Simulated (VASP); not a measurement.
Wanted: the native input for a VASP 6.6.1 run.

```
Task                   : atomic charges
Functional             : BEEF-vdW
Potentials or basis    : VASP PAW PBE potentials, release 64 (Br, Mg)
Cutoff                 : 520 eV
k mesh                 : 6 × 6 × 4
Occupations            : gaussian, width 0.1 eV
Spin                   : spin-orbit coupling, no magnetisation
Further INCAR settings : ALGO = Fast; EDIFF = 1e-06
```

The structure of MgBr2 lies in POSCAR:

```
MgBr2
1.0
    3.8100000000      0.0000000000      0.0000000000
   -1.9050000000      3.2995567884      0.0000000000
    0.0000000000      0.0000000000      6.2600000000
Br Mg
2 1
Direct
    0.6692410000      0.3374670000      0.7496860000
    0.3266310000      0.6646140000      0.2497950000
    0.0022270000      0.0017150000     -0.0011620000
```

The cell isn't the ideal one: atoms moved at random, drawn with an rms of 0.02 Å.

These files were run (other wordings do the same):

INCAR

```
PREC     = Accurate       # precision mode
ENCUT    = 520            # plane-wave cutoff, eV
EDIFF    = 1E-6           # SCF threshold, eV
ISMEAR   = 0              # smearing method
SIGMA    = 0.1            # smearing width, eV
LREAL    = False          # projectors in reciprocal space
LASPH    = True           # aspherical terms in the spheres
NELM     = 80             # most SCF steps
ALGO     = Fast           # electronic algorithm
ISIF     = 2              # what is computed and relaxed
LWAVE    = False          # write WAVECAR
LCHARG   = True           # write CHGCAR
MAGMOM   = 0 0 0 0 0 0 0 0 0 # initial moments
LORBIT   = 11             # projections on sites
LSORBIT  = True           # spin-orbit coupling
GGA_COMPAT= False        
GGA      = BF             # functional
LUSE_VDW = True         
ZAB_VDW  = -1.8867      
LVHAR    = True
```

KPOINTS

```
Automatic mesh
0
Gamma
  6 6 4
```

Potentials or basis: VASP PAW PBE potentials, release 64 (Br, Mg).

Command:

```sh
$ cat potpaw_PBE.64/Br/POTCAR potpaw_PBE.64/Mg/POTCAR > POTCAR
$ mpirun -np 1 vasp_ncl > vasp.out
```

Results of the run:

| Property | Result |
| --- | --- |
| Pressure | 1.4 GPa |
| Largest force | 0.354 eV/Å |
| Valence electrons inside the program's atomic spheres | Br 4.98, 4.97; Mg 0.28 |

Caveat: the PAW data sets were made with another functional, which shifts forces and pressure a little; the cell's inner coordinates are idealised or old, which leaves forces on the atoms.

Wall time 12 min on 1 thread of AMD EPYC 7R43 64-Core Processor (Zen 3), with other jobs on the host, peak memory 0.86 GiB.
